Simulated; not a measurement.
## CoO: equation of state with PBEsol

Crystal: CoO.

```
Co O
1.0
     3.19765    0.00000    0.00000
    -1.59882    2.76924    0.00000
     0.00000    0.00000    5.22871
Co O
2 2
Direct
  0.33333 0.66667 0.50336
  0.00000 0.00000 0.00347
  0.33333 0.66667 0.87156
  0.00000 0.00000 0.37161
```

Measurements of this composition are mostly on another form, of space group No. 225.

| Property | Result |
| --- | --- |
| Program | unnamed code |
| Task | equation of state |
| Functional | PBEsol |
| Potentials or basis | all-electron LAPW, scalar-relativistic |
| Basis error allowed | 0.002 eV/atom |
| k mesh | 10 × 10 × 5 |
| Occupations | fermi-dirac, width 0.05 eV |
| Spin | collinear spin, ferromagnetic start |
| Starting moments | [2.0, 2.0, 0.0, 0.0] μB |

| Property | Result |
| --- | --- |
| Equilibrium volume | 10.66 Å³/atom (rough: see the caveat) |
| Bulk modulus at fixed shape and positions | 134 GPa (rough) |

Energy against volume, from the lowest point:
| volume (Å³/atom) | energy (meV/atom) |
| --- | --- |
| 10.881 | 0.00 |
| 11.112 | 5.71 |
| 11.344 | 14.93 |
| 11.575 | 27.35 |
| 11.807 | 42.68 |
| 12.038 | 60.66 |
| 12.270 | 81.10 |

All runs of the series together: 11 min on 4 threads of Intel(R) Xeon(R) Processor @ 2.70GHz, on a shared host.

Caveat: the minimum lies near or beyond the end of the volumes run; the cell was scaled at fixed shape and fractional positions, which overstates the stiffness of a crystal with free parameters, most of all of layers and chains; the starting moments weren't kept.
